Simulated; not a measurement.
**Cu interstitial in ZnS**

The calculation used DFT PBE, scalar-relativistic, plane waves, PAW. Run with 420 eV cutoff, 2×2×2 k-mesh, Gaussian smearing of 0.01 eV, collinear spin.

Host crystal, relaxed:

```cif
data_structure
_symmetry_space_group_name_H-M 'P 1'
_symmetry_Int_Tables_number 1
_cell_length_a 3.8462
_cell_length_b 3.8462
_cell_length_c 12.5887
_cell_angle_alpha 90.000
_cell_angle_beta 90.000
_cell_angle_gamma 120.000
_cell_volume 161.27
loop_
_atom_site_label
_atom_site_type_symbol
_atom_site_fract_x
_atom_site_fract_y
_atom_site_fract_z
_atom_site_occupancy
Zn1 Zn 0.66667 0.33333 0.75004 1
Zn2 Zn 0.33333 0.66667 0.25004 1
Zn3 Zn 0.00000 0.00000 0.50009 1
Zn4 Zn 0.00000 0.00000 0.00009 1
S1 S 0.66667 0.33333 0.93761 1
S2 S 0.33333 0.66667 0.43761 1
S3 S 0.00000 0.00000 0.68726 1
S4 S 0.00000 0.00000 0.18726 1
```

Supercell of 32 atoms, rows in host cell vectors: 2 0 0; 0 2 0; 0 0 1. Atoms relax at the host's cell, keeping the symmetry that the supercell leaves at the site. The cell is small, so energies carry finite-size errors of tenths of an eV. The host's Kohn–Sham gap is 2.05 eV. Atoms are taken from and returned to the elements' standard states. Charged cells are corrected for image charges with the computed static dielectric tensor (mean 9.3) and aligned with the host's potential at far atoms (alignment terms reach 0.31 eV). No band-filling term is added, and the Fermi level counts from the host's valence band top.

Starting moments were lost in some runs.

Defect: Cu interstitial set at (0.250, 0.625, 0.615) of the host cell. Before relaxation its nearest neighbours are 1 S at 2.25 Å, 2 S at 2.28 Å, 2 Zn at 2.55 Å, 1 Zn at 2.58 Å, 1 S at 2.66 Å.

```tsv
charge	E_f at the valence band top (eV)	over the neutral state (eV)	moment (μB)	largest move (Å)	atoms near the site
+1	0.45	-2.22	0.00	0.30	1 S at 2.34 Å, 1 S at 2.37 Å, 2 S at 2.38 Å, 1 Zn at 2.77 Å, 2 Zn at 2.79 Å, 2 Zn at 2.83 Å, 1 Zn at 2.85 Å
0	2.66	0.00	0.00	0.29	2 S at 2.38 Å, 2 S at 2.39 Å, 3 Zn at 2.78 Å, 3 Zn at 2.79 Å
```

Among the charges computed the stable one is +1 at the valence band top and stays so across the gap. In charge 0 the extra carrier would gain by moving to a band edge of the host, so it isn't bound in the gap. In charge 0 the cell has partly filled bands: a level of the defect may be part filled, the carrier may sit in the host's bands, or levels may cross between the k points, so transitions that involve it are doubtful. Other sites of the defect weren't tried.

Cost: 3 runs of about 26 core-minutes in all, on Intel Xeon Platinum 8259CL (Skylake/Cascade Lake) (shared hosts).